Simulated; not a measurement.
# Fixed-spin-moment curve of TiMo (Cmmm)

```
Ti Mo
1.0
     1.59357   -2.36042    0.00000
     1.59357    2.36042    0.00000
     0.00000    0.00000    4.25072
Ti Mo
1 1
Direct
  0.50000 0.50000 0.50000
  0.00000 0.00000 0.00000
```

The source of the geometry is a structure from the Materials Project; atoms and cell stay fixed.

Common settings: PBE, 14×14×9 k mesh, Fermi–Dirac smearing of 0.08 eV. PAW means the program on its default frozen-core files; LAPW is all-electron LAPW. Site moments are integrated in spheres about the atoms, whose radii differ between the methods. Start moments of the first PAW run (μB): Ti1 1, Mo2 1.5.

Each run fixes M = N↑ − N↓ with two Fermi levels; the holding field B = (E_F↑ − E_F↓)/2μB is the slope of the free energy against M over μB. Energies count from each method's free run. The held moment starts spread evenly over Ti1, Mo2.

The free PAW run: The moments died out: the run ends unmagnetised.

```json
{"M (μB/cell)": "0.00", "ΔF PAW (meV/cell)": "0.0", "ΔF LAPW (meV/cell)": "0.0", "B, PAW (T)": "–", "largest site moment, PAW (μB)": "0.00", "pressure, PAW (GPa)": "-0.2"}
{"M (μB/cell)": "0.20", "ΔF PAW (meV/cell)": "+4.7", "ΔF LAPW (meV/cell)": "+4.7", "B, PAW (T)": "+804", "largest site moment, PAW (μB)": "0.10", "pressure, PAW (GPa)": "-0.1"}
{"M (μB/cell)": "0.40", "ΔF PAW (meV/cell)": "+18.6", "ΔF LAPW (meV/cell)": "+18.6", "B, PAW (T)": "+1607", "largest site moment, PAW (μB)": "0.21", "pressure, PAW (GPa)": "0.0"}
{"M (μB/cell)": "0.70", "ΔF PAW (meV/cell)": "+57.9", "ΔF LAPW (meV/cell)": "–", "B, PAW (T)": "+2949", "largest site moment, PAW (μB)": "0.36", "pressure, PAW (GPa)": "0.5"}
{"M (μB/cell)": "1.00", "ΔF PAW (meV/cell)": "+121.6", "ΔF LAPW (meV/cell)": "–", "B, PAW (T)": "+4407", "largest site moment, PAW (μB)": "0.49", "pressure, PAW (GPa)": "?"}
{"M (μB/cell)": "1.50", "ΔF PAW (meV/cell)": "+292.5", "ΔF LAPW (meV/cell)": "–", "B, PAW (T)": "+7832", "largest site moment, PAW (μB)": "0.68", "pressure, PAW (GPa)": "3.1"}
{"M (μB/cell)": "2.00", "ΔF PAW (meV/cell)": "+579.8", "ΔF LAPW (meV/cell)": "+579.0", "B, PAW (T)": "+11633", "largest site moment, PAW (μB)": "0.85", "pressure, PAW (GPa)": "5.5"}
{"M (μB/cell)": "2.80", "ΔF PAW (meV/cell)": "+1220.9", "ΔF LAPW (meV/cell)": "+1219.6", "B, PAW (T)": "?", "largest site moment, PAW (μB)": "1.08", "pressure, PAW (GPa)": "10.2"}
```

Task: What belongs in the row "1.00", column "pressure, PAW (GPa)"?

Result: 1.3.

Task: What belongs in the row "2.80", column "B, PAW (T)"?

Result: +15923.

Task: The unpolarised density of states at the Fermi level, averaged over the smearing, is 2.34 states/eV per cell. What Stoner enhancement follows from the smallest held moment?

Result: S = M/(μB·B·N) = 0.20/(0.0465 eV × 2.34/eV) ≈ 1.8, so I·N/2 ≈ 0.46; the Stoner criterion for ferromagnetism asks for 1. On this mesh S is a rough figure.

Task: Fit ΔF = E₀ + a₂M² + a₄M⁴ to the PAW points up to M = 1.00 μB, leaving out M = 0.20. What does the fit give, and how well does it predict the point left out?

Result: E₀ = 0.0 meV, a₂ = +114.82 meV/μB², a₄ = +6.757 meV/μB⁴, with a worst miss of 0.0 meV. At M = 0.20 it gives +4.6 meV against the computed +4.7. Since a₂ > 0 the fit has its minimum at M = 0.

Separate runs put a uniform field on the spins (g = 2):

```json
{"field (T)": "200", "M PAW (μB/cell)": "0.049", "M LAPW (μB/cell)": "0.049"}
{"field (T)": "1000", "M PAW (μB/cell)": "0.249", "M LAPW (μB/cell)": "0.250"}
{"field (T)": "3000", "M PAW (μB/cell)": "0.711", "M LAPW (μB/cell)": "0.712"}
```

The runs typed with the search for lower states off end where their start leads. None of this fixes the real material's magnetic order: only patterns that fit the cell were computed, at zero temperature, with a functional that can overstate moments.

Cost: 22 timed runs behind this (inputs of 2 atoms) needed 9.6 s to 3.5 min of wall time each (median 45 s), on one thread of Arm Neoverse V1. Launch command: `dft run input.yaml --threads 1 --pin off --max-ram 3072MiB --backend cpu --events-out ev --progress --plain --runs-dir out`. The hosts were shared, and the program was a development build.
